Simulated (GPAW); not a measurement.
# SiC (Moissanite 3C) (F-43m) in GPAW: a series of runs

One crystal, SiC (Moissanite 3C), is run at these levels: PBE; tasks: single point.

Program: GPAW 26.7.0. These are calculated values, not measurements. Logs are shortened: lines on timing, memory, paths and dates and some standing lists are left out, and cuts for length are marked. The log counts tension as positive stress, the text compression.

**The experiment to reproduce.**

From “Insight into the structural, elastic and electronic properties of a new orthorhombic 6O-SiC polytype”, 2020, pmc:7200658, for a bulk crystal of SiC: band gap 2.4 eV (indirect).

How close the calculation comes is told below.

## (1) Starting point

It takes space group F-43m (No. 216, cubic). Conventional cell: a = 4.358 Å, b = 4.358 Å, c = 4.358 Å, α = 90.00°, β = 90.00°, γ = 90.00°. Around Si (site symmetry -43m) lie 4 C at 1.89 Å. C (site symmetry -43m) has 4 Si at 1.89 Å as nearest neighbours.

## (2) Single point, PBE

The input, run.py:

```python
from ase import Atoms
from ase.dft.bandgap import bandgap
from ase.io import write
from ase.units import GPa
from gpaw import GPAW, PW

atoms = Atoms(['Si', 'C'],
              cell=[[0.0, 2.179, 2.179],
                    [2.179, 0.0, 2.179],
                    [2.179, 2.179, 0.0]],
              scaled_positions=[[0.0, 0.0, 0.0],
                                [0.75, 0.75, 0.75]],
              pbc=True)

calc = GPAW(mode=PW(800),
            xc='PBE',
            kpts={'size': (10, 10, 10), 'gamma': True},
            occupations={'name': 'methfessel-paxton', 'order': 0, 'width': 0.019000000000000003},
            nbands=11,
            convergence={'density': 1e-05, 'energy': 1e-05},
            maxiter=150,
            txt='gpaw.txt')
atoms.calc = calc
energy = atoms.get_potential_energy()
forces = atoms.get_forces()
stress = atoms.get_stress()
calc.write('gs.gpw')
write('result.traj', atoms)
print(f'Energy: {energy:.6f} eV')
print('Forces (eV/A):')
print(forces.round(4))
print('Stress (GPa):', (stress / GPa).round(3))
print('Fermi level:', round(calc.get_fermi_level(), 4), 'eV')
print(f'Gap: {bandgap(calc)[0]:.4f} eV, direct: {bandgap(calc, direct=True)[0]:.4f} eV')
```

Potentials or basis: GPAW PAW data sets (gpaw-data 1.2.1), pw.

The run is started by

```sh
$ OMP_NUM_THREADS=1 python run.py
```

gpaw.txt:

```text
__  _  _
 | _ |_)|_||  |
 |__||  | ||/\| - 26.7.0

Input parameters:
  mode=PW(ecut=800.0),
  convergence={'density': 1e-05, 'energy': 1e-05},
  kpts=MonkhorstPack(size=(10, 10, 10), gamma=True),
  maxiter=150,
  nbands=11,
  occupations=Occupations(name='methfessel-paxton', order=0, width=0.019000000000000003),
  xc=XC(name='PBE')

Diagonalizing LCAO Hamiltonian
Converting LCAO to pw mode

                 C

       Si

Atoms  # Å, Bohr magnetons
|   | symbol |        x |        y |        z |    initial magnetic moments |
|---|--------|----------|----------|----------|-----------------------------|
| 0 |     Si | 0.000000 | 0.000000 | 0.000000 | ( 0.0000,  0.0000,  0.0000) |
| 1 |      C | 3.268500 | 3.268500 | 3.268500 | ( 0.0000,  0.0000,  0.0000) |

Unit cell  # Å
| periodic |        x |        y |        z |  lengths |    angles |
|----------|----------|----------|----------|----------|-----------|
|      yes | 0.000000 | 2.179000 | 2.179000 | 3.081571 | 60.000000 |
|      yes | 2.179000 | 0.000000 | 2.179000 | 3.081571 | 60.000000 |
|      yes | 2.179000 | 2.179000 | 0.000000 | 3.081571 | 60.000000 |

Number of symmetries: 24
Symmetry operations  # r_c * U_cc + t_c -> r_c
|    | kind |            matrix            |
|----|------|------------------------------|
|  0 |  E   |  1, 0, 0,  0, 1, 0,  0, 0, 1 |
|  1 |  σ   |  1, 0, 0,  0, 0, 1,  0, 1, 0 |
|  2 |  σ   |  1, 0,-1,  0, 1,-1,  0, 0,-1 |
|  3 |  C3  |  1, 0,-1,  0, 0,-1,  0, 1,-1 |
|  4 |  C3  |  1,-1, 0,  0,-1, 1,  0,-1, 0 |
|  5 |  σ   |  1,-1, 0,  0,-1, 0,  0,-1, 1 |
|  6 |  σ   |  0, 1, 0,  1, 0, 0,  0, 0, 1 |
|  7 |  C3  |  0, 1, 0,  0, 0, 1,  1, 0, 0 |
|  8 |  C2  |  0, 1,-1,  1, 0,-1,  0, 0,-1 |
|  9 |  S4  |  0, 1,-1,  0, 0,-1,  1, 0,-1 |
| 10 |  C3  |  0, 0, 1,  1, 0, 0,  0, 1, 0 |
| 11 |  σ   |  0, 0, 1,  0, 1, 0,  1, 0, 0 |
| 12 |  S4  |  0, 0,-1,  1, 0,-1,  0, 1,-1 |
| 13 |  C3  |  0, 0,-1,  0, 1,-1,  1, 0,-1 |
| 14 |  S4  |  0,-1, 1,  1,-1, 0,  0,-1, 0 |
| 15 |  C2  |  0,-1, 1,  0,-1, 0,  1,-1, 0 |
| 16 |  C3  |  0,-1, 0,  1,-1, 0,  0,-1, 1 |
| 17 |  S4  |  0,-1, 0,  0,-1, 1,  1,-1, 0 |
| 18 |  S4  | -1, 1, 0, -1, 0, 1, -1, 0, 0 |
| 19 |  C3  | -1, 1, 0, -1, 0, 0, -1, 0, 1 |
| 20 |  C3  | -1, 0, 1, -1, 1, 0, -1, 0, 0 |
| 21 |  S4  | -1, 0, 1, -1, 0, 0, -1, 1, 0 |
| 22 |  σ   | -1, 0, 0, -1, 1, 0, -1, 0, 1 |
| 23 |  C2  | -1, 0, 0, -1, 0, 1, -1, 1, 0 |

BZ-sampling:
  Number of BZ points: 1000
  Number of IBZ points: 47

  Monkhorst-Pack size: [10, 10, 10]
  Monkhorst-Pack shift: [0.05, 0.05, 0.05]

K-points  # in reciprocal-cell coordinates
|     |                                coordinates |     weight |
|-----|--------------------------------------------|------------|
|   0 | (  0.00000000,   0.00000000,   0.00000000) | 0.00100000 |
|   1 | (  0.10000000,   0.10000000,   0.00000000) | 0.00600000 |
|   2 | (  0.10000000,   0.10000000,   0.10000000) | 0.00800000 |
|   3 | (  0.20000000,   0.10000000,   0.10000000) | 0.01200000 |
|   4 | (  0.20000000,   0.20000000,   0.00000000) | 0.00600000 |
|   5 | (  0.20000000,   0.20000000,   0.10000000) | 0.02400000 |
|   6 | (  0.20000000,   0.20000000,   0.20000000) | 0.00800000 |
|   7 | (  0.30000000,   0.20000000,   0.10000000) | 0.02400000 |
|   8 | (  0.30000000,   0.20000000,   0.20000000) | 0.02400000 |
|   9 | (  0.30000000,   0.30000000,   0.00000000) | 0.00600000 |
| ... |                                            |            |
|  46 | (  0.50000000,   0.50000000,   0.50000000) | 0.00400000 |

Plane wave coefficients: 1090
Cutoff: 800.0 eV

Spin-components: 1 (collinear spins)
Bands:           11
Projectors:      10
Spin-degeneracy: 2
Datatype:        complex128

Parallelization:
  kpt:    1
  domain: 1
  band:   1

Density:
  Valence electrons: 8.0
  Components: 1
  Grid points: [21 21 21]
  Charge: 0.0  # |e|

Potential:
  Grid points: [21 21 21]

species:
  Si:
    name:    Silicon
    Z:       14.0
    valence: 4
    core:    10
    charge:  0.0  # [|e|]
    compensation charges:
      type: gauss
      rc: 0.33  # [Å]
      lmax: 2
    cutoffs:
      filter: 1.86  # [Å]
      core: 2.06  # [Å]
    projectors
    | kind |    occ | energy [eV] | rcut [Å] |
    |------|--------|-------------|----------|
    |   3s |  2.000 |     -10.812 |    1.058 |
    |   3p |  2.000 |      -4.081 |    1.058 |
    |    s |        |      16.399 |    1.058 |
    |    p |        |      23.130 |    1.058 |
    |    d |        |       0.000 |    1.058 |

    Using partial waves for Si as LCAO basis

  C:
    name:    Carbon
    Z:       6.0
    valence: 4
    core:    2
    charge:  0.0  # [|e|]
    compensation charges:
      type: gauss
      rc: 0.20  # [Å]
      lmax: 2
    cutoffs:
      filter: 1.14  # [Å]
      core: 1.14  # [Å]
    projectors
    | kind |    occ | energy [eV] | rcut [Å] |
    |------|--------|-------------|----------|
    |   2s |  2.000 |     -13.751 |    0.635 |
    |   2p |  2.000 |      -5.284 |    0.635 |
    |    s |        |      13.461 |    0.635 |
    |    p |        |      21.927 |    0.635 |
    |    d |        |       0.000 |    0.635 |

    Using partial waves for C as LCAO basis

Reference energy: -8913.972366  # eV

eigensolver:
  PPCG
  Converge bands: occupied
  niter=2

density mixing:
  MSR1-Mixer
  Pratt-step length: 0.05
  Maximum mixing coefficient: 0.75
  Old densities: 10
  SVD Regularization: 0.005
  Good broyden scale: 1.0
  Trust region scale: 1.0
  Backstep threshold: 4.0
  History deletion threshold: 6.0
  Fourier metric: weight=20.0, sigma=0.015

occupation numbers:
  Methfessel-Paxton:
    width: 0.0190  # eV
    order: 0

poisson solver:
  ecut: 6400.0  # eV

xc functional:
  name: PBE with 2 nearest neighbor stencil

convergence criteria:
[... 6 lines left out ...]
|iter     | |      energy | eigst |  dens |
|---------|-|-------------|-------|-------|
|iter:   1| |  -16.600380 | -0.14 |       |
|iter:   2| |  -16.224167 | -2.40 | -0.56 |
|iter:   3| |  -14.971365 | -0.86 | -0.61 |
|iter:   4| |  -14.976867 | -2.91 | -1.32 |
|iter:   5| |  -14.980123 | -3.44 | -1.68 |
|iter:   6| |  -14.980190 | -5.39 | -2.69 |
|iter:   7| |  -14.980196c| -6.57 | -3.26 |
|iter:   8| |  -14.980196c| -8.21c| -4.13 |
|iter:   9| |  -14.980196c| -8.47c| -5.07c|

Converged in 9 steps
Energy contributions relative to reference atoms: (reference = -8913.972366)

Energy contributions:
  Kinetic:          16.218554
  Coulomb:         -13.664417
  Zero:             -0.014558
  External:          0.000000
  Xc:              -17.519776
  Entropy:          -0.000000
  Spinorbit:         0.000000
  ----------------------------
  Free energy:     -14.980196
  Extrapolated:    -14.980196

dipole moment: (-8.058132, -8.058132, -8.058132)  # |e|*Ang

Fermi level: 9.457
Eigenvalues  # (at kpt = [0.000, 0.000, 0.000])
| band index |      eig [eV] | occ [0-2] |
|------------|---------------|-----------|
|          0 |        -7.165 |     2.000 |
|          1 |         8.249 |     2.000 |
|          2 |         8.249 |     2.000 |
|          3 |         8.249 |     2.000 |
|          4 |        14.507 |     0.000 |
|          5 |        15.550 |     0.000 |
|          6 |        15.550 |     0.000 |
|          7 |        15.550 |     0.000 |
|          8 |        22.761 |     0.000 |
|          9 |        22.762 |     0.000 |
|         10 |        24.741 |     0.000 |

Gap: 1.349 eV
Transition (v -> c):
  (s=0, k=0, n=3, [0.00, 0.00, 0.00]) -> (s=0, k=41, n=4, [0.50, 0.50, 0.00])
Direct/indirect transitions are different
Direct gap: 4.542 eV
Transition at: (s=0, k=41, n=3, [0.50, 0.50, 0.00])

Forces  # eV/Ang
|       x |        y |        z |
|---------|----------|----------|
| 0.00000 |  0.00000 | -0.00000 |  # Si   0
| 0.00000 | -0.00000 |  0.00000 |  # C    1

Stress tensor  # eV/Ang^3
|         x |         y |         z |
|-----------|-----------|-----------|
| -0.028154 | -0.000000 | -0.000000 |
| -0.000000 | -0.028154 |  0.000000 |
| -0.000000 |  0.000000 | -0.028154 |

# Writing to gs.gpw (mode='')
```

Wall time 9.6 s (1 thread of Intel Xeon Platinum 8488C (Sapphire Rapids), shared host); peak memory 0.15 GiB.

Results:

```yaml
Free_energy: -14.9802 eV
Pressure: 4.5 GPa
Band_gap_on_the_k_mesh: 1.35 eV, indirect (least direct gap 4.54 eV)
```

Levels at points of the mesh, in eV from the valence-band top:
```
           k point  band 1  band 2  band 3  band 4  band 5  band 6  band 7
(0.00, 0.00, 0.00)  -15.41    0.00    0.00    0.00    6.26    7.30    7.30
(0.50, 0.50, 0.00)  -10.40   -7.80   -3.19   -3.19    1.35    4.31   14.03
(0.50, 0.50, 0.50)  -11.85   -8.55   -1.05   -1.05    5.43    7.22    7.22
```

## (3) Single point, PBE

Changes to run.py since step 2:

```diff
@@ -17,3 +17,3 @@
             kpts={'size': (10, 10, 10), 'gamma': True},
-            occupations={'name': 'methfessel-paxton', 'order': 0, 'width': 0.019000000000000003},
+            occupations={'name': 'methfessel-paxton', 'order': 0, 'width': 0.02},
             nbands=11,
```

Potentials or basis: GPAW PAW data sets (gpaw-data 1.2.1), pw.

The run is started by

```sh
$ OMP_NUM_THREADS=1 python run.py
```

It took 9.8 s on 1 thread of Intel Xeon Platinum 8488C (Sapphire Rapids), shared host; peak memory 0.15 GiB.

It converged, with:

| Property | Result |
| --- | --- |
| Free energy | -14.9802 eV |
| Pressure | 4.5 GPa |
| Band gap on the k mesh | 1.35 eV, indirect (least direct gap 4.54 eV) |

Levels at points of the mesh, in eV from the valence-band top:
| k point | band 1 | band 2 | band 3 | band 4 | band 5 | band 6 | band 7 |
| --- | --- | --- | --- | --- | --- | --- | --- |
| (0.00, 0.00, 0.00) | -15.41 | 0.00 | 0.00 | 0.00 | 6.26 | 7.30 | 7.30 |
| (0.50, 0.50, 0.00) | -10.40 | -7.80 | -3.19 | -3.19 | 1.35 | 4.31 | 14.03 |
| (0.50, 0.50, 0.50) | -11.85 | -8.55 | -1.05 | -1.05 | 5.43 | 7.22 | 7.22 |

## (4) Single point, PBE

Changes to run.py since step 3:

```diff
@@ -3,4 +3,5 @@
 from ase.io import write
-from ase.units import GPa
+from ase.units import Bohr, GPa
 from gpaw import GPAW, PW
+from gpaw.elf import elf_from_dft_calculation
 
@@ -17,3 +18,3 @@
             kpts={'size': (10, 10, 10), 'gamma': True},
-            occupations={'name': 'methfessel-paxton', 'order': 0, 'width': 0.02},
+            occupations={'name': 'methfessel-paxton', 'order': 0, 'width': 0.020999999999999998},
             nbands=11,
@@ -34 +35,6 @@
 print(f'Gap: {bandgap(calc)[0]:.4f} eV, direct: {bandgap(calc, direct=True)[0]:.4f} eV')
+
+# fields on the real-space grid
+write('density.cube', atoms, data=calc.get_pseudo_density() * Bohr**3)
+write('potential.cube', atoms, data=calc.get_electrostatic_potential())
+write('elf.cube', atoms, data=elf_from_dft_calculation(calc).data)
```

Potentials or basis: GPAW PAW data sets (gpaw-data 1.2.1), pw.

The run is started by

```sh
$ OMP_NUM_THREADS=1 python run.py
```

gpaw.txt:

```text
__  _  _
 | _ |_)|_||  |
 |__||  | ||/\| - 26.7.0

Input parameters:
  mode=PW(ecut=800.0),
  convergence={'density': 1e-05, 'energy': 1e-05},
  kpts=MonkhorstPack(size=(10, 10, 10), gamma=True),
  maxiter=150,
  nbands=11,
  occupations=Occupations(name='methfessel-paxton', order=0, width=0.020999999999999998),
  xc=XC(name='PBE')

Diagonalizing LCAO Hamiltonian
Converting LCAO to pw mode

                 C

       Si

Atoms  # Å, Bohr magnetons
|   | symbol |        x |        y |        z |    initial magnetic moments |
|---|--------|----------|----------|----------|-----------------------------|
| 0 |     Si | 0.000000 | 0.000000 | 0.000000 | ( 0.0000,  0.0000,  0.0000) |
| 1 |      C | 3.268500 | 3.268500 | 3.268500 | ( 0.0000,  0.0000,  0.0000) |

Unit cell  # Å
| periodic |        x |        y |        z |  lengths |    angles |
|----------|----------|----------|----------|----------|-----------|
|      yes | 0.000000 | 2.179000 | 2.179000 | 3.081571 | 60.000000 |
|      yes | 2.179000 | 0.000000 | 2.179000 | 3.081571 | 60.000000 |
|      yes | 2.179000 | 2.179000 | 0.000000 | 3.081571 | 60.000000 |

Number of symmetries: 24
Symmetry operations  # r_c * U_cc + t_c -> r_c
|    | kind |            matrix            |
|----|------|------------------------------|
|  0 |  E   |  1, 0, 0,  0, 1, 0,  0, 0, 1 |
|  1 |  σ   |  1, 0, 0,  0, 0, 1,  0, 1, 0 |
|  2 |  σ   |  1, 0,-1,  0, 1,-1,  0, 0,-1 |
|  3 |  C3  |  1, 0,-1,  0, 0,-1,  0, 1,-1 |
|  4 |  C3  |  1,-1, 0,  0,-1, 1,  0,-1, 0 |
|  5 |  σ   |  1,-1, 0,  0,-1, 0,  0,-1, 1 |
|  6 |  σ   |  0, 1, 0,  1, 0, 0,  0, 0, 1 |
|  7 |  C3  |  0, 1, 0,  0, 0, 1,  1, 0, 0 |
|  8 |  C2  |  0, 1,-1,  1, 0,-1,  0, 0,-1 |
|  9 |  S4  |  0, 1,-1,  0, 0,-1,  1, 0,-1 |
| 10 |  C3  |  0, 0, 1,  1, 0, 0,  0, 1, 0 |
| 11 |  σ   |  0, 0, 1,  0, 1, 0,  1, 0, 0 |
| 12 |  S4  |  0, 0,-1,  1, 0,-1,  0, 1,-1 |
| 13 |  C3  |  0, 0,-1,  0, 1,-1,  1, 0,-1 |
| 14 |  S4  |  0,-1, 1,  1,-1, 0,  0,-1, 0 |
| 15 |  C2  |  0,-1, 1,  0,-1, 0,  1,-1, 0 |
| 16 |  C3  |  0,-1, 0,  1,-1, 0,  0,-1, 1 |
| 17 |  S4  |  0,-1, 0,  0,-1, 1,  1,-1, 0 |
| 18 |  S4  | -1, 1, 0, -1, 0, 1, -1, 0, 0 |
| 19 |  C3  | -1, 1, 0, -1, 0, 0, -1, 0, 1 |
| 20 |  C3  | -1, 0, 1, -1, 1, 0, -1, 0, 0 |
| 21 |  S4  | -1, 0, 1, -1, 0, 0, -1, 1, 0 |
| 22 |  σ   | -1, 0, 0, -1, 1, 0, -1, 0, 1 |
| 23 |  C2  | -1, 0, 0, -1, 0, 1, -1, 1, 0 |

BZ-sampling:
  Number of BZ points: 1000
  Number of IBZ points: 47

  Monkhorst-Pack size: [10, 10, 10]
  Monkhorst-Pack shift: [0.05, 0.05, 0.05]

K-points  # in reciprocal-cell coordinates
|     |                                coordinates |     weight |
[... 68 lines left out ...]
    compensation charges:
      type: gauss
      rc: 0.20  # [Å]
      lmax: 2
    cutoffs:
      filter: 1.14  # [Å]
      core: 1.14  # [Å]
    projectors
    | kind |    occ | energy [eV] | rcut [Å] |
    |------|--------|-------------|----------|
    |   2s |  2.000 |     -13.751 |    0.635 |
    |   2p |  2.000 |      -5.284 |    0.635 |
    |    s |        |      13.461 |    0.635 |
    |    p |        |      21.927 |    0.635 |
    |    d |        |       0.000 |    0.635 |

    Using partial waves for C as LCAO basis

Reference energy: -8913.972366  # eV

eigensolver:
  PPCG
  Converge bands: occupied
  niter=2

density mixing:
  MSR1-Mixer
  Pratt-step length: 0.05
  Maximum mixing coefficient: 0.75
  Old densities: 10
  SVD Regularization: 0.005
  Good broyden scale: 1.0
  Trust region scale: 1.0
  Backstep threshold: 4.0
  History deletion threshold: 6.0
  Fourier metric: weight=20.0, sigma=0.015

occupation numbers:
  Methfessel-Paxton:
    width: 0.0210  # eV
    order: 0

poisson solver:
  ecut: 6400.0  # eV

xc functional:
  name: PBE with 2 nearest neighbor stencil

convergence criteria:
[... 6 lines left out ...]
|iter     | |      energy | eigst |  dens |
|---------|-|-------------|-------|-------|
|iter:   1| |  -16.600380 | -0.14 |       |
|iter:   2| |  -16.224167 | -2.40 | -0.56 |
|iter:   3| |  -14.971365 | -0.86 | -0.61 |
|iter:   4| |  -14.976867 | -2.91 | -1.32 |
|iter:   5| |  -14.980123 | -3.44 | -1.68 |
|iter:   6| |  -14.980190 | -5.39 | -2.69 |
|iter:   7| |  -14.980196c| -6.57 | -3.26 |
|iter:   8| |  -14.980196c| -8.21c| -4.13 |
|iter:   9| |  -14.980196c| -8.47c| -5.07c|

Converged in 9 steps
Energy contributions relative to reference atoms: (reference = -8913.972366)

Energy contributions:
  Kinetic:          16.218554
  Coulomb:         -13.664417
  Zero:             -0.014558
  External:          0.000000
  Xc:              -17.519776
  Entropy:          -0.000000
  Spinorbit:         0.000000
  ----------------------------
  Free energy:     -14.980196
  Extrapolated:    -14.980196

dipole moment: (-8.058132, -8.058132, -8.058132)  # |e|*Ang

Fermi level: 9.451
Eigenvalues  # (at kpt = [0.000, 0.000, 0.000])
| band index |      eig [eV] | occ [0-2] |
|------------|---------------|-----------|
|          0 |        -7.165 |     2.000 |
|          1 |         8.249 |     2.000 |
|          2 |         8.249 |     2.000 |
|          3 |         8.249 |     2.000 |
|          4 |        14.507 |     0.000 |
|          5 |        15.550 |     0.000 |
|          6 |        15.550 |     0.000 |
|          7 |        15.550 |     0.000 |
|          8 |        22.761 |     0.000 |
|          9 |        22.762 |     0.000 |
|         10 |        24.741 |     0.000 |

Gap: 1.349 eV
Transition (v -> c):
  (s=0, k=0, n=3, [0.00, 0.00, 0.00]) -> (s=0, k=41, n=4, [0.50, 0.50, 0.00])
Direct/indirect transitions are different
Direct gap: 4.542 eV
Transition at: (s=0, k=41, n=3, [0.50, 0.50, 0.00])

Forces  # eV/Ang
|       x |        y |       z |
|---------|----------|---------|
| 0.00000 | -0.00000 | 0.00000 |  # Si   0
| 0.00000 | -0.00000 | 0.00000 |  # C    1

Stress tensor  # eV/Ang^3
|         x |         y |         z |
|-----------|-----------|-----------|
| -0.028154 |  0.000000 |  0.000000 |
|  0.000000 | -0.028154 | -0.000000 |
|  0.000000 | -0.000000 | -0.028154 |

# Writing to gs.gpw (mode='')
```

stdout:

```text
Energy: -14.980196 eV
Forces (eV/A):
[[ 0. -0.  0.]
 [ 0. -0.  0.]]
Stress (GPa): [-4.511 -4.511 -4.511 -0.     0.     0.   ]
Fermi level: 9.4514 eV
Gap: 1.3494 eV, direct: 4.5417 eV
```

It took 9.8 s on 1 thread of Intel Xeon Platinum 8488C (Sapphire Rapids), shared host; peak memory 0.15 GiB.

Results:

- Free energy: -14.9802 eV
- Pressure: 4.5 GPa
- Band gap on the k mesh: 1.35 eV, indirect (least direct gap 4.54 eV)

(Part 1 of 2 ends here.)
